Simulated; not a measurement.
## Energy ranking of Mn2RuN3 structures

These are results of DFT PBE, scalar-relativistic, plane waves, PAW, not measurements. All cells share a 420 eV cutoff and Γ-centred k meshes spaced at most about 0.3 Å⁻¹ (about 0.25 or finer for metals, 2π included). Spin is collinear in cells that carry moments; the others ran without spin or lost their moments.

Formation energies are uncorrected and refer to the elements' standard structures at the same level (N₂ as a molecule).

These are static total energies at zero pressure. Only the structures computed here compete, so a lower one can exist. The magnetic state reached may not be the lowest.

Invented guesses and database cells were relaxed alike, and ends that match in structure, energy and magnetic state were merged. ΔE counts from the first row. Coordination counts N atoms around Mn and Ru (those within 1.25 times the shortest such distance or 1.15 times the sum of covalent radii; a plus sign parts nearer from farther groups; the shortest distance is added where it is long for a bond; a slash parts the counts of unlike sites). The ends were matched against large subsets of the Crystallography Open Database and the Materials Project, so a missing match doesn't prove that a structure is unreported.

| # | reached from | type and space group | atoms | Å³/atom | coordination | ΔE (meV/atom) | gap on mesh (eV) | moments | in databases |
| --- | --- | --- | --- | --- | --- | --- | --- | --- | --- |
| 1 | a Materials Project cell | Cmc2_1 (No. 36) | 12 | 9.9 | Mn 4, Ru 4 | 0 | 0.00 | none | Materials Project |
| 2 | random cell | P6/mmm (No. 191) | 6 | 9.9 | Mn 6, Ru 12 from 2.9 Å | 774 | 0.00 | opposed, unequal moments (Mn +2.2, Ru -1.7, N -0.2 μB) | no match |
| 3 | random cell | P-6m2 (No. 187) | 6 | 14.5 | Mn 2/2+3, Ru 6 from 2.8 Å | 1316 | 0.00 | opposed, unequal moments (Mn +1.2, Ru -0.8, N -0.5 μB) | no match |

The lowest: Space group Cmc2_1 (No. 36), orthorhombic, a = 8.759 Å, b = 5.500 Å, c = 4.908 Å. Mn has 4 N at 1.83–1.87 Å, 3 Ru at 2.73–2.88 Å and 2 Mn at 2.79 Å; Ru has 4 N at 1.99–2.02 Å and 6 Mn at 2.73–2.88 Å; N on a site of symmetry 1 has 3 Mn at 1.83–1.87 Å and 1 Ru at 2.02 Å; around N on a site of symmetry m lie 2 Mn at 1.85 Å and 2 Ru at 1.99–2.00 Å. Its energy over the elements is −0.03 eV/atom. Whether it is stable depends on the other phases of the system, which aren't compared here. Materials Project cells can be hypothetical, and an observed structure of this formula, if there is one, may be missing.

```xyz
12
Lattice="4.3797 -2.7498 0.0000 4.3797 2.7498 0.0000 0.0000 0.0000 4.9077" Properties=species:S:1:pos:R:3 pbc="T T T"
Mn    5.9444   -1.6105    0.0990
Mn    2.8149   -1.6105    0.0990
Mn    2.8149    1.6105    2.5529
Mn    5.9444    1.6105    2.5529
Ru    4.3797    0.7798    4.6280
Ru    4.3797   -0.7798    2.1741
N     1.4486    0.6008    1.8728
N     7.3107    0.6008    1.8728
N     7.3107   -0.6008    4.3267
N     1.4486   -0.6008    4.3267
N     4.3797    1.1598    1.6756
N     4.3797   -1.1598    4.1294
```

The second: Space group P6/mmm (No. 191), hexagonal, a = 5.075 Å, c = 2.661 Å. Mn has 6 N at 1.98 Å, 2 Mn at 2.66 Å, 3 Mn at 2.93 Å and 3 Ru at 2.93 Å; Ru has 2 Ru at 2.66 Å, 12 N at 2.87 Å and 6 Mn at 2.93 Å; around N lie 4 Mn at 1.98 Å, 6 N at 2.54–2.66 Å and 4 Ru at 2.87 Å. Counting N atoms around Mn and Ru, the first has Mn 4, Ru 4 and the second has Mn 6, Ru 12 from 2.9 Å. Cells relaxed within their symmetry can be saddle points. Some structure types and database cells were kept out of the candidates from the start, so a known form may be missing.
